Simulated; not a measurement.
# ScHO$_{2}$ under strains and displacements

Method: DFT PBEsol, scalar-relativistic, plane waves, PAW.

Settings: cutoff 420 eV, Γ-centred mesh 9×9×9 on the computed 4-atom cell, Gaussian smearing of 0.02 eV; no spin polarisation.

Reference cell:

```yaml
crystal:
  lattice:
    - [1.61659, 0.93334, 4.53092]
    - [-1.61659, 0.93334, 4.53092]
    - [0.00000, -1.86668, 4.53092]
  atoms:
    - { symbol: Sc, position: [0.00000, 0.00000, 0.00000] }
    - { symbol: H, position: [0.50000, 0.50000, 0.50000] }
    - { symbol: O, position: [0.58970, 0.58970, 0.58970] }
    - { symbol: O, position: [0.41030, 0.41030, 0.41030] }
```

Each variant moves atoms of this cell by the vectors given, if any (Å), and then applies a symmetric strain (tensor components, Cartesian axes). The reference cell isn't relaxed at this level. Energies are per atom at zero smearing, counted from the lowest variant. Pressure is positive in compression.

1. strain (xx yy zz yz xz xy, %) -4.65 -4.65 1.35 0.00 0.00 0.00; moves: Sc1 (0.000, 0.000, -0.211); H2 (0.000, 0.000, 0.092); O3 (0.000, 0.000, 0.182); O4 (0.000, 0.000, -0.063)
2. strain (xx yy zz yz xz xy, %) -0.80 -0.80 -2.30 0.00 0.00 0.00; moves: O3 (0.000, 0.000, 0.354); O4 (0.000, 0.000, -0.354)
3. strain (xx yy zz yz xz xy, %) -6.87 -6.87 2.13 0.00 0.00 0.00; moves: O3 (0.000, 0.000, 0.042); O4 (0.000, 0.000, -0.042)
4. strain (xx yy zz yz xz xy, %) -2.93 -2.93 3.07 0.00 0.00 0.00; moves: O3 (0.000, 0.000, 0.212); O4 (0.000, 0.000, -0.212)
5. strain (xx yy zz yz xz xy, %) -4.79 -4.79 4.21 0.00 0.00 0.00; moves: O3 (0.000, 0.000, -0.212); O4 (0.000, 0.000, 0.212)
6. strain (xx yy zz yz xz xy, %) -2.70 -4.67 -3.64 -0.24 -0.66 0.55; moves: Sc1 (-0.052, -0.024, 0.028); H2 (-0.034, 0.031, 0.082); O3 (0.102, -0.038, 0.008); O4 (-0.015, 0.032, -0.118)

```
variant  ΔE (meV/atom) P (GPa) largest force (eV/Å) gap on mesh (eV) space group
      1          288.7    19.47                  5.74              4.24          R3m
      2          643.6    27.34                  7.75              3.48         R-3m
      3           35.5    19.21                  2.74              4.39         R-3m
      4          276.4    14.16                  5.53              4.58         R-3m
      5          316.8     5.04                  8.79              2.52         R-3m
      6            0.0    20.76                  3.02              4.76           P1
```

An odd mesh misses points on the zone edge, so a gap read on it can be too wide.

Run times: 6 timed runs behind this (PBEsol single point; inputs of 4 atoms) took 6.8 to 57 s of wall time each (median 9.4 s), on one thread (processor not recorded). Launch command: `dft run input.yaml --threads 1 --pin off --max-ram 1331MiB --backend cpu --events-out ev --progress --plain --runs-dir out`. The program was a development build.
